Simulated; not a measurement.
# AlIr: a hydrostatic pressure series

One table from this session's results is given with a row withheld; the runs are named, their logs left out.

Program: an electronic-structure code. Level of theory: DFT PBE, scalar-relativistic, plane waves, PAW. These are calculated values, not measurements.

1 further run of the same task is left out (set aside as unsound or not needed).

### The starting structure

The structure is cubic, space group Pm-3m (No. 221). Conventional cell: a = 3.016 Å, b = 3.016 Å, c = 3.016 Å, α = 90.00°, β = 90.00°, γ = 90.00°. Al (site symmetry m-3m) is surrounded by 8 Ir at 2.61 Å. Around Ir (site symmetry m-3m) lie 8 Al at 2.61 Å.

Structure file:

```
CELL_PARAMETERS angstrom
3.01566 0.00000 0.00000
0.00000 3.01566 0.00000
0.00000 0.00000 3.01566
ATOMIC_POSITIONS crystal
Al 0.00000 0.00000 0.00000
Ir 0.50000 0.50000 0.50000
```

It goes back to an entry of the Materials Project, which need not be the stable form.

It is the result of an earlier relaxation at this level (volume 13.71 Å³/atom; gap on the mesh: none (metal)).

The first run:

The input, input.yaml:

```yaml
crystal:
  lattice:
    - [3.0350725218, 0.0, 0.0]
    - [0.0, 3.0350725218, 0.0]
    - [0.0, 0.0, 3.0350725218]
  atoms:
    - { symbol: Al, position: [0.0, 0.0, 0.0] }
    - { symbol: Ir, position: [0.5, 0.5, 0.5] }
basis:
  ecutwfc: 420
kpoints:
  mp_grid: { grid: [14, 14, 14] }
hamiltonian:
  xc: pbe
scf:
  occupations: { method: gaussian, width: 0.1 }
output:
  forces: true
  stress: true
  eigenvalues: true
relax:
  adjacent_minimum: "off"
  f_tol: 0.008
  max_steps: 50
  cell: { stress_tol: 0.08, p_target: -2.0 }
```

Among the steps run: Target pressure -2 GPa; 2 GPa; Relaxing at 5 GPa; 10 GPa; Relaxing at 20 GPa; Relaxing at 40 GPa.

One table of the session follows, with a row left open; its other results are not shown here.

It belongs to the step «Volume, cell and gap against pressure». Lengths are those of the vectors of the cell that was run:

| P (GPa) | V (Å³/atom) | a (Å) | b (Å) | c (Å) | ΔH (eV/atom) |
| --- | --- | --- | --- | --- | --- |
| -2 | 13.84 | 3.025 | 3.025 | 3.025 | -0.172 |
| 0 | 13.71 | 3.016 | 3.016 | 3.016 | 0.000 |
| 2 | 13.60 | 3.007 | 3.007 | 3.007 | 0.170 |
| 5 | ? | ? | ? | ? | ? |
| 10 | 13.18 | 2.976 | 2.976 | 2.976 | 0.839 |
| 20 | 12.74 | 2.943 | 2.943 | 2.943 | 1.647 |
| 40 | 12.04 | 2.888 | 2.888 | 2.888 | 3.192 |

Q: Estimate the row for P (GPa) = 5 from the others.

Worked estimate for «V (Å³/atom)». A straight line through the neighbours (2, 13.60) and (10, 13.18) gives 13.60 + (13.18 − 13.60) × (5 − 2) / (10 − 2) = 13.44; a parabola fitted to 4 rows on both sides gives 13.43.

The run gave: V (Å³/atom): 13.43; a (Å): 2.995; b (Å): 2.995; c (Å): 2.995; ΔH (eV/atom): 0.423. In «V (Å³/atom)» the line misses by +0.01 and the parabola by 0.00.

ΔH is E + PV over the energy at zero pressure; a, b and c are the vectors of the computed cell. 

Limits of these values: Other structures may take over in this range; these runs cannot find them.

Timing: 7 timed runs behind this (inputs of 2 atoms) took 6 to 20 s of wall time each (median 16 s), on 1 to 2 threads of Intel Xeon Platinum 8559C (Emerald Rapids), where recorded. Among them: PBE cell relaxation, 6 s on 2 threads. Some hosts were shared, and the program was a development build.
